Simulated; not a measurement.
Si in its lowest state found on the top face of a (010) slab of ZrSi$_{2}$ (Cmcm (No. 63)), 11 planes, outer planes Si (top) and Si (bottom); 1 a cell of 13.44 Å², its atoms last:

```
CELL_PARAMETERS angstrom
3.65677 0.00000 0.00000
0.00000 3.67426 0.00000
0.00000 0.00000 33.57264
ATOMIC_POSITIONS crystal
Si 0.25000 0.50000 0.25318
Si 0.75000 0.00000 0.25338
Zr 0.75000 0.50000 0.31632
Si 0.25000 0.00000 0.33834
Si 0.75000 0.00000 0.38516
Zr 0.25000 0.50000 0.40718
Si 0.25000 0.00000 0.46990
Si 0.75000 0.50000 0.47009
Zr 0.75000 0.00000 0.53307
Si 0.25000 0.50000 0.55469
Si 0.75000 0.50000 0.60169
Zr 0.25000 0.00000 0.62363
Si 0.25000 0.50000 0.68650
Si 0.75000 0.00000 0.68657
Si 0.75000 0.50000 0.73724
```

All numbers below come from DFT PBEsol, scalar-relativistic, plane waves, PAW. Settings: cutoff 420 eV, Γ-centred mesh 8×8×1 on the computed 15-atom cell, Gaussian smearing of 0.10 eV; no spin polarisation. A dipole correction removes the field between periodic images along c.

The clean top face has a work function of 5.30 eV. Adsorption changes the slab's dipole along +c by Δp = +0.0311 e·Å a cell (+0.15 D an adsorbate).

**Question.** What change of work function does the Helmholtz equation give?

**Answer.** A sheet of dipoles makes a step in an electron's potential energy of −e·Δp/(ε0·A), and e/ε0 = 180.95 eV·Å for Δp in e·Å: −180.95 × (0.0311)/13.44 = -0.42 eV. This is the change of φ(top) − φ(bottom). If the bottom face is unmoved, φ(top) becomes 4.88 eV.

**Question.** How does that compare with the calculation?

**Answer.** φ(top) changes by -0.42 eV and φ(bottom) by -0.01 eV, so their difference changes by -0.41 eV. The bottom face hardly moves.

**Question.** What does the sign say about the electrons?

**Answer.** The change of dipole points out of the surface, so the work function falls. Electrons move towards the slab, or their spill-out is pushed back. Δp also holds the adsorbate's own dipole and the moves of the surface atoms, so it isn't a charge transfer alone.

Cost: 4 runs of about 39 core-minutes in all, on Intel Xeon Platinum 8259CL (Skylake/Cascade Lake) (shared hosts).